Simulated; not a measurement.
Geometry optimisation: input, command and trajectory.

```yaml
crystal:
  lattice:
    - [0.0, 6.168742315, 4.7366376234]
    - [-5.3422875542, -3.0843711575, 4.7366376234]
    - [5.3422875542, -3.0843711575, 4.7366376234]
  atoms:
    - { symbol: Zn, position: [0.2824248524, 0.2824248524, 0.2824248524] }
    - { symbol: Zn, position: [0.2764796131, 0.78664541, 0.7844775076] }
    - { symbol: Zn, position: [0.78664541, 0.7844775076, 0.2764796131] }
    - { symbol: Zn, position: [0.7844775076, 0.2764796131, 0.78664541] }
    - { symbol: Zn, position: [0.7941248592, 0.7941248592, 0.7941248592] }
    - { symbol: Zn, position: [0.7854723091, 0.2779926394, 0.2795993996] }
    - { symbol: Zn, position: [0.2779926394, 0.2795993996, 0.7854723091] }
    - { symbol: Zn, position: [0.2795993996, 0.7854723091, 0.2779926394] }
    - { symbol: Fe, position: [0.0045209791, 0.0045209791, 0.0045209791], spin: 4.0 }
    - { symbol: Sn, position: [-0.0002618798, 0.5018181165, 0.5026737685] }
    - { symbol: Sn, position: [0.5018181165, 0.5026737685, -0.0002618798] }
    - { symbol: Sn, position: [0.5026737685, -0.0002618798, 0.5018181165] }
    - { symbol: Sn, position: [0.5019419589, 0.5019419589, 0.5019419589] }
    - { symbol: Sn, position: [0.502164234, 0.0026300052, 0.0010022248] }
    - { symbol: Sn, position: [0.0026300052, 0.0010022248, 0.502164234] }
    - { symbol: Sn, position: [0.0010022248, 0.502164234, 0.0026300052] }
    - { symbol: O, position: [0.5556292427, 0.4085459814, 0.749666059] }
    - { symbol: O, position: [0.5524788118, 0.9091700805, 0.2488948164] }
    - { symbol: O, position: [0.0497602592, 0.9154912106, 0.7549298848] }
    - { symbol: O, position: [0.0524204445, 0.4096767548, 0.2504318946] }
    - { symbol: O, position: [0.749666059, 0.5556292427, 0.4085459814] }
    - { symbol: O, position: [0.7549298848, 0.0497602592, 0.9154912106] }
    - { symbol: O, position: [0.2504318946, 0.0524204445, 0.4096767548] }
    - { symbol: O, position: [0.2488948164, 0.5524788118, 0.9091700805] }
    - { symbol: O, position: [0.4085459814, 0.749666059, 0.5556292427] }
    - { symbol: O, position: [0.4096767548, 0.2504318946, 0.0524204445] }
    - { symbol: O, position: [0.9091700805, 0.2488948164, 0.5524788118] }
    - { symbol: O, position: [0.9154912106, 0.7549298848, 0.0497602592] }
    - { symbol: O, position: [0.4081097442, 0.5547899968, 0.2488571738] }
    - { symbol: O, position: [0.4105063807, 0.0535790663, 0.7498053223] }
    - { symbol: O, position: [0.9201343423, 0.0513456703, 0.2361781122] }
    - { symbol: O, position: [0.9107626546, 0.5523020104, 0.7516200882] }
    - { symbol: O, position: [0.5547899968, 0.2488571738, 0.4081097442] }
    - { symbol: O, position: [0.5523020104, 0.7516200882, 0.9107626546] }
    - { symbol: O, position: [0.0535790663, 0.7498053223, 0.4105063807] }
    - { symbol: O, position: [0.0513456703, 0.2361781122, 0.9201343423] }
    - { symbol: O, position: [0.2488571738, 0.4081097442, 0.5547899968] }
    - { symbol: O, position: [0.2361781122, 0.9201343423, 0.0513456703] }
    - { symbol: O, position: [0.7516200882, 0.9107626546, 0.5523020104] }
    - { symbol: O, position: [0.7498053223, 0.4105063807, 0.0535790663] }
  host:
    lattice:
      - [2.6711437771, 1.5421855788, 4.7366376234]
      - [-2.6711437771, 1.5421855788, 4.7366376234]
      - [0.0, -3.0843711575, 4.7366376234]
    atoms:
      - { symbol: Zn, position: [0.2833957693, 0.2833957693, 0.2833957693] }
      - { symbol: Zn, position: [0.7833957693, 0.7833957693, 0.7833957693] }
      - { symbol: Sn, position: [0.0018587139, 0.0018587139, 0.0018587139] }
      - { symbol: Sn, position: [0.5018587139, 0.5018587139, 0.5018587139] }
      - { symbol: O, position: [0.8933014658, 0.2133780824, 0.6066649687] }
      - { symbol: O, position: [0.6066649687, 0.8933014658, 0.2133780824] }
      - { symbol: O, position: [0.2133780824, 0.6066649687, 0.8933014658] }
      - { symbol: O, position: [0.1066649687, 0.7133780824, 0.3933014658] }
      - { symbol: O, position: [0.7133780824, 0.3933014658, 0.1066649687] }
      - { symbol: O, position: [0.3933014658, 0.1066649687, 0.7133780824] }
total_charge: -1
basis:
  ecutwfc: 420
  xc_grid: 2
kpoints:
  mp_grid: { grid: [2, 2, 2], shift: [0.5, 0.5, 0.5] }
hamiltonian:
  xc: pbe
scf:
  occupations: { method: gaussian, width: 0.01 }
output:
  forces: true
  stress: false
  eigenvalues: true
  populations: true
  charged_corrections:
    defect_position: [0.00185871, 0.00185871, 0.00185871]
    epsilon: [[14.5513, 0.0, 0.0], [0.0, 14.5513, 0.0], [0.0, 0.0, 26.5486]]
  write_density: true
  write_potential: true
  elf: true
  volumetric_format: npy
magnetization:
  spin_polarized: true
relax:
  adjacent_minimum: "off"
  f_tol: 0.025
  max_steps: 45
```

```bash
dft run input.yaml --threads 4 --pin off --max-ram 10240MiB --backend cpu --events-out ev --progress --plain --runs-dir out
```

Theory: DFT PBE, scalar-relativistic, plane waves, PAW.

The cell holds a point defect: Fe on a Sn site (a), charge −1.

Of 6 frames 5 are shown, positions in Å and forces in eV/Å; the SCF threshold varies from step to step.

```xyz
40
Lattice="0.0000 6.1687 4.7366 -5.3423 -3.0844 4.7366 5.3423 -3.0844 4.7366" Properties=species:S:1:pos:R:3:forces:R:3 pbc="T T T" step=1 free_energy_over_end_meV_per_atom=8.07
Zn    0.0000    0.0000    4.0132    0.0000    0.0000   -0.1392
Zn   -0.0116   -3.1404    8.7514    0.0285   -0.3739    0.1172
Zn   -2.7139    1.5802    8.7514   -0.3380    0.1623    0.1172
Zn    2.7255    1.5602    8.7514    0.3096    0.2116    0.1172
Zn    0.0000    0.0000   11.2844    0.0000    0.0000    0.2871
Zn    0.0086    3.1256    6.3616    0.1591    0.3529   -0.1536
Zn    2.7025   -1.5702    6.3616    0.2261   -0.3142   -0.1536
Zn   -2.7111   -1.5553    6.3616   -0.3852   -0.0387   -0.1536
Fe    0.0000    0.0000    0.0642    0.0000    0.0000    0.0172
Sn    0.0046   -3.0998    4.7567    0.0306   -0.0565    0.0258
Sn   -2.6868    1.5460    4.7567   -0.0642    0.0017    0.0258
Sn    2.6823    1.5539    4.7567    0.0336    0.0548    0.0258
Sn    0.0000    0.0000    7.1326    0.0000    0.0000   -0.0286
Sn   -0.0087    3.0865    2.3958    0.0615   -0.0041   -0.1962
Sn    2.6774   -1.5357    2.3958   -0.0343   -0.0512   -0.1962
Sn   -2.6687   -1.5508    2.3958   -0.0272    0.0554   -0.1962
O     1.8224   -0.1448    8.1178   -0.1144   -0.0005   -0.0551
O    -3.5274   -0.1638    8.1022    0.1770   -0.0714    0.1279
O    -0.8578   -4.8452    8.1479   -0.5915    0.5168   -0.6512
O    -0.8507   -1.7127    3.3750    0.1332   -0.0318    0.1984
O    -0.7858    1.6506    8.1178    0.0576   -0.0988   -0.0551
O     4.6250    1.6798    8.1479   -0.1518   -0.7706   -0.6512
O     1.9086    0.1196    3.3750   -0.0391    0.1313    0.1984
O     1.9055   -2.9729    8.1022   -0.0267    0.1890    0.1279
O    -1.0366   -1.5058    8.1178    0.0568    0.0993   -0.0551
O    -1.0578    1.5931    3.3750   -0.0942   -0.0995    0.1984
O     1.6218    3.1367    8.1022   -0.1503   -0.1176    0.1279
O    -3.7672    3.1655    8.1479    0.7433    0.2538   -0.6512
O    -1.6344    0.0388    5.7397    0.1198    0.0248    0.0485
O     3.7194    0.0544    5.7498   -0.2248    0.1003   -0.1280
O     0.9874    4.7892    5.7202    0.8585   -0.9845    0.7783
O     1.0648    1.5965   10.4902   -0.2141    0.0348   -0.1573
O     0.8508    1.3960    5.7397   -0.0384   -0.1161    0.0485
O     0.8502   -1.7204   10.4902    0.1372    0.1680   -0.1573
O    -1.8126   -3.2483    5.7498    0.1993    0.1446   -0.1280
O     3.6539   -3.2498    5.7202   -1.2818   -0.2512    0.7783
O     0.7836   -1.4348    5.7397   -0.0814    0.0914    0.0485
O    -4.6413   -1.5395    5.7202    0.4233    1.2357    0.7783
O    -1.9150    0.1239   10.4902    0.0769   -0.2028   -0.1573
O    -1.9068    3.1939    5.7498    0.0255   -0.2449   -0.1280
40
Lattice="0.0000 6.1687 4.7366 -5.3423 -3.0844 4.7366 5.3423 -3.0844 4.7366" Properties=species:S:1:pos:R:3:forces:R:3 pbc="T T T" step=2 free_energy_over_end_meV_per_atom=1.48
Zn    0.0000    0.0000    4.0034    0.0000    0.0000   -0.0327
Zn   -0.0181   -3.1568    8.7586    0.0248   -0.1570    0.0228
Zn   -2.7248    1.5941    8.7586   -0.1484    0.0571    0.0228
Zn    2.7429    1.5627    8.7586    0.1236    0.1000    0.0228
Zn    0.0000    0.0000   11.3012    0.0000    0.0000    0.1451
Zn    0.0224    3.1270    6.3592    0.0274    0.1096   -0.0776
Zn    2.6969   -1.5829    6.3592    0.0812   -0.0785   -0.0776
Zn   -2.7193   -1.5441    6.3592   -0.1086   -0.0311   -0.0776
Fe    0.0000    0.0000    0.0864    0.0000    0.0000   -0.0493
Sn    0.0060   -3.1010    4.7543   -0.0096   -0.0342   -0.0204
Sn   -2.6885    1.5453    4.7543   -0.0248    0.0254   -0.0204
Sn    2.6825    1.5557    4.7543    0.0344    0.0088   -0.0204
Sn    0.0000    0.0000    7.1356    0.0000    0.0000    0.0168
Sn   -0.0055    3.0854    2.3819   -0.0052   -0.0363   -0.0637
Sn    2.6747   -1.5380    2.3819   -0.0288    0.0227   -0.0637
Sn   -2.6693   -1.5474    2.3819    0.0340    0.0136   -0.0637
O     1.8222   -0.1373    8.1180   -0.0446   -0.0322   -0.0218
O    -3.5226   -0.1584    8.1080    0.0410   -0.0150    0.0374
O    -0.8862   -4.8361    8.1309   -0.1684    0.1797   -0.2454
O    -0.8511   -1.7162    3.3801    0.0721    0.0396    0.0324
O    -0.7922    1.6467    8.1180    0.0502   -0.0225   -0.0218
O     4.6313    1.6506    8.1309   -0.0714   -0.2356   -0.2454
O     1.9118    0.1210    3.3801   -0.0704    0.0426    0.0324
O     1.8984   -2.9715    8.1080   -0.0075    0.0430    0.0374
O    -1.0300   -1.5094    8.1180   -0.0056    0.0547   -0.0218
O    -1.0607    1.5952    3.3801   -0.0017   -0.0822    0.0324
O     1.6241    3.1298    8.1080   -0.0335   -0.0280    0.0374
O    -3.7451    3.1855    8.1309    0.2398    0.0560   -0.2454
O    -1.6270    0.0441    5.7411   -0.0215   -0.0118    0.0097
O     3.7004    0.0508    5.7451   -0.0062   -0.0004   -0.0320
O     1.0231    4.7679    5.7428    0.3744   -0.4547    0.3075
O     1.0521    1.5890   10.4775   -0.0580    0.0131    0.0244
O     0.8517    1.3870    5.7411    0.0005    0.0245    0.0097
O     0.8501   -1.7056   10.4775    0.0403    0.0437    0.0244
O    -1.8062   -3.2301    5.7451    0.0027    0.0056   -0.0320
O     3.6175   -3.2700    5.7428   -0.5810   -0.0969    0.3075
O     0.7753   -1.4311    5.7411    0.0210   -0.0127    0.0097
O    -4.6406   -1.4979    5.7428    0.2066    0.5516    0.3075
O    -1.9022    0.1166   10.4775    0.0177   -0.0568    0.0244
O    -1.8942    3.1793    5.7451    0.0035   -0.0052   -0.0320
40
Lattice="0.0000 6.1687 4.7366 -5.3423 -3.0844 4.7366 5.3423 -3.0844 4.7366" Properties=species:S:1:pos:R:3:forces:R:3 pbc="T T T" step=3 free_energy_over_end_meV_per_atom=0.15
Zn    0.0000    0.0000    4.0039    0.0000    0.0000    0.0204
Zn   -0.0141   -3.1626    8.7586    0.0392   -0.0551    0.0023
Zn   -2.7318    1.5935    8.7586   -0.0673   -0.0064    0.0023
Zn    2.7459    1.5691    8.7586    0.0281    0.0615    0.0023
Zn    0.0000    0.0000   11.3232    0.0000    0.0000    0.0218
Zn    0.0240    3.1268    6.3527    0.0042   -0.0018   -0.0252
Zn    2.6959   -1.5841    6.3527   -0.0036   -0.0027   -0.0252
Zn   -2.7199   -1.5427    6.3527   -0.0006    0.0045   -0.0252
Fe    0.0000    0.0000    0.1042    0.0000    0.0000   -0.0380
Sn    0.0015   -3.1070    4.7514    0.0522   -0.0431    0.0043
Sn   -2.6915    1.5522    4.7514   -0.0635   -0.0237    0.0043
Sn    2.6900    1.5548    4.7514    0.0112    0.0668    0.0043
Sn    0.0000    0.0000    7.1297    0.0000    0.0000   -0.0066
Sn   -0.0067    3.0813    2.3816    0.0307    0.0196    0.0040
Sn    2.6718   -1.5348    2.3816    0.0016   -0.0364    0.0040
Sn   -2.6651   -1.5464    2.3816   -0.0323    0.0168    0.0040
O     1.8196   -0.1330    8.1132    0.0094   -0.0262    0.0088
O    -3.5217   -0.1619    8.1104    0.0278    0.0441    0.0490
O    -0.8968   -4.8261    8.1213    0.0329   -0.0019    0.0192
O    -0.8414   -1.7140    3.3768   -0.0182    0.0077   -0.0148
O    -0.7946    1.6423    8.1132    0.0180    0.0212    0.0088
O     4.6280    1.6364    8.1213   -0.0148    0.0295    0.0192
O     1.9051    0.1283    3.3768    0.0024   -0.0196   -0.0148
O     1.9011   -2.9689    8.1104   -0.0521    0.0020    0.0490
O    -1.0250   -1.5093    8.1132   -0.0273    0.0050    0.0088
O    -1.0637    1.5857    3.3768    0.0158    0.0119   -0.0148
O     1.6206    3.1308    8.1104    0.0243   -0.0462    0.0490
O    -3.7311    3.1897    8.1213   -0.0181   -0.0276    0.0192
O    -1.6321    0.0476    5.7381    0.0354   -0.0217    0.0241
O     3.7047    0.0451    5.7370   -0.0172   -0.0184   -0.0222
O     1.0515    4.7423    5.7545   -0.0488   -0.0275   -0.0411
O     1.0429    1.5902   10.4905   -0.0603    0.0094   -0.0076
O     0.8572    1.3896    5.7381   -0.0365   -0.0198    0.0241
O     0.8557   -1.6983   10.4905    0.0383    0.0476   -0.0076
O    -1.8133   -3.2309    5.7370   -0.0074    0.0241   -0.0222
O     3.5812   -3.2818    5.7545    0.0006    0.0560   -0.0411
O     0.7748   -1.4372    5.7381    0.0011    0.0415    0.0241
O    -4.6327   -1.4605    5.7545    0.0482   -0.0285   -0.0411
O    -1.8986    0.1081   10.4905    0.0221   -0.0569   -0.0076
O    -1.8915    3.1858    5.7370    0.0246   -0.0056   -0.0222
40
Lattice="0.0000 6.1687 4.7366 -5.3423 -3.0844 4.7366 5.3423 -3.0844 4.7366" Properties=species:S:1:pos:R:3:forces:R:3 pbc="T T T" step=5 free_energy_over_end_meV_per_atom=0.01
Zn    0.0000    0.0000    4.0106    0.0000    0.0000    0.0126
Zn   -0.0137   -3.1754    8.7584   -0.0018    0.0052    0.0044
Zn   -2.7431    1.5996    8.7584    0.0054   -0.0011    0.0044
Zn    2.7568    1.5758    8.7584   -0.0036   -0.0042    0.0044
Zn    0.0000    0.0000   11.3295    0.0000    0.0000   -0.0162
Zn    0.0187    3.1222    6.3406   -0.0036   -0.0017   -0.0078
Zn    2.6945   -1.5773    6.3406    0.0003    0.0040   -0.0078
Zn   -2.7132   -1.5449    6.3406    0.0033   -0.0022   -0.0078
Fe    0.0000    0.0000    0.0928    0.0000    0.0000    0.0359
Sn    0.0019   -3.1093    4.7492    0.0073    0.0082    0.0023
Sn   -2.6937    1.5530    4.7492    0.0035   -0.0104    0.0023
Sn    2.6918    1.5563    4.7492   -0.0108    0.0022    0.0023
Sn    0.0000    0.0000    7.1354    0.0000    0.0000   -0.0075
Sn    0.0006    3.0807    2.3798    0.0105   -0.0050   -0.0080
Sn    2.6676   -1.5408    2.3798   -0.0096   -0.0066   -0.0080
Sn   -2.6682   -1.5398    2.3798   -0.0009    0.0116   -0.0080
O     1.8226   -0.1315    8.1137    0.0013    0.0038   -0.0007
O    -3.5194   -0.1557    8.1195    0.0002    0.0036    0.0021
O    -0.9015   -4.8325    8.1252    0.0066    0.0080   -0.0039
O    -0.8456   -1.7119    3.3768    0.0012   -0.0003   -0.0134
O    -0.7974    1.6441    8.1137   -0.0039   -0.0008   -0.0007
O     4.6358    1.6356    8.1252   -0.0102    0.0018   -0.0039
O     1.9054    0.1237    3.3768   -0.0004    0.0012   -0.0134
O     1.8945   -2.9700    8.1195   -0.0032   -0.0016    0.0021
O    -1.0251   -1.5127    8.1137    0.0026   -0.0030   -0.0007
O    -1.0598    1.5883    3.3768   -0.0008   -0.0009   -0.0134
O     1.6249    3.1257    8.1195    0.0030   -0.0020    0.0021
O    -3.7343    3.1969    8.1252    0.0036   -0.0098   -0.0039
O    -1.6283    0.0490    5.7398   -0.0013   -0.0019    0.0048
O     3.7112    0.0444    5.7312    0.0034   -0.0049    0.0018
O     1.0469    4.7341    5.7482   -0.0012   -0.0002    0.0037
O     1.0300    1.5938   10.5012    0.0035   -0.0050    0.0066
O     0.8566    1.3856    5.7398   -0.0010    0.0020    0.0048
O     0.8653   -1.6889   10.5012   -0.0061   -0.0005    0.0066
O    -1.8172   -3.2362    5.7312   -0.0059   -0.0005    0.0018
O     3.5764   -3.2737    5.7482    0.0004    0.0011    0.0037
O     0.7717   -1.4347    5.7398    0.0023   -0.0001    0.0048
O    -4.6233   -1.4604    5.7482    0.0007   -0.0009    0.0037
O    -1.8953    0.0951   10.5012    0.0026    0.0055    0.0066
O    -1.8941    3.1918    5.7312    0.0025    0.0054    0.0018
40
Lattice="0.0000 6.1687 4.7366 -5.3423 -3.0844 4.7366 5.3423 -3.0844 4.7366" Properties=species:S:1:pos:R:3:forces:R:3 pbc="T T T" step=6 free_energy_over_end_meV_per_atom=0.00
Zn    0.0000    0.0000    4.0129    0.0000    0.0000   -0.0028
Zn   -0.0152   -3.1735    8.7596   -0.0021   -0.0025    0.0009
Zn   -2.7407    1.5999    8.7596   -0.0011    0.0031    0.0009
Zn    2.7559    1.5736    8.7596    0.0032   -0.0006    0.0009
Zn    0.0000    0.0000   11.3292    0.0000    0.0000   -0.0008
Zn    0.0169    3.1220    6.3387   -0.0038   -0.0001   -0.0003
Zn    2.6953   -1.5756    6.3387    0.0018    0.0033   -0.0003
Zn   -2.7122   -1.5464    6.3387    0.0020   -0.0032   -0.0003
Fe    0.0000    0.0000    0.0975    0.0000    0.0000    0.0010
Sn    0.0028   -3.1086    4.7489   -0.0002   -0.0023   -0.0002
Sn   -2.6935    1.5518    4.7489   -0.0019    0.0014   -0.0002
Sn    2.6907    1.5567    4.7489    0.0021    0.0009   -0.0002
Sn    0.0000    0.0000    7.1357    0.0000    0.0000    0.0017
Sn    0.0017    3.0810    2.3802   -0.0060    0.0041    0.0020
Sn    2.6674   -1.5420    2.3802    0.0065    0.0032    0.0020
Sn   -2.6691   -1.5390    2.3802   -0.0005   -0.0072    0.0020
O     1.8230   -0.1327    8.1125   -0.0027    0.0000    0.0002
O    -3.5202   -0.1538    8.1216    0.0035   -0.0010    0.0001
O    -0.8999   -4.8308    8.1241   -0.0029   -0.0026    0.0000
O    -0.8448   -1.7121    3.3751    0.0019    0.0017   -0.0010
O    -0.7965    1.6451    8.1125    0.0014   -0.0023    0.0002
O     4.6336    1.6361    8.1241    0.0037   -0.0012    0.0000
O     1.9051    0.1244    3.3751   -0.0024    0.0008   -0.0010
O     1.8933   -2.9717    8.1216   -0.0009    0.0035    0.0001
O    -1.0264   -1.5124    8.1125    0.0013    0.0024    0.0002
O    -1.0603    1.5876    3.3751    0.0005   -0.0025   -0.0010
O     1.6269    3.1255    8.1216   -0.0026   -0.0026    0.0001
O    -3.7337    3.1948    8.1241   -0.0008    0.0038    0.0000
O    -1.6283    0.0488    5.7405    0.0004   -0.0008   -0.0012
O     3.7126    0.0446    5.7295   -0.0018    0.0020   -0.0014
O     1.0458    4.7337    5.7500   -0.0007    0.0006    0.0006
O     1.0305    1.5935   10.5005    0.0002    0.0018    0.0008
O     0.8564    1.3858    5.7405   -0.0009    0.0001   -0.0012
O     0.8647   -1.6892   10.5005    0.0014   -0.0010    0.0008
O    -1.8177   -3.2375    5.7295    0.0026    0.0006   -0.0014
O     3.5766   -3.2726    5.7500    0.0009    0.0003    0.0006
O     0.7719   -1.4345    5.7405    0.0006    0.0007   -0.0012
O    -4.6225   -1.4611    5.7500   -0.0002   -0.0010    0.0006
O    -1.8952    0.0957   10.5005   -0.0016   -0.0007    0.0008
O    -1.8949    3.1929    5.7295   -0.0008   -0.0025   -0.0014
```

The run took 100 s on 4 threads of Intel(R) Xeon(R) Platinum 8488C (Sapphire Rapids), on a shared host, peak memory 2.3 GiB.

Only parallel moments were tried here.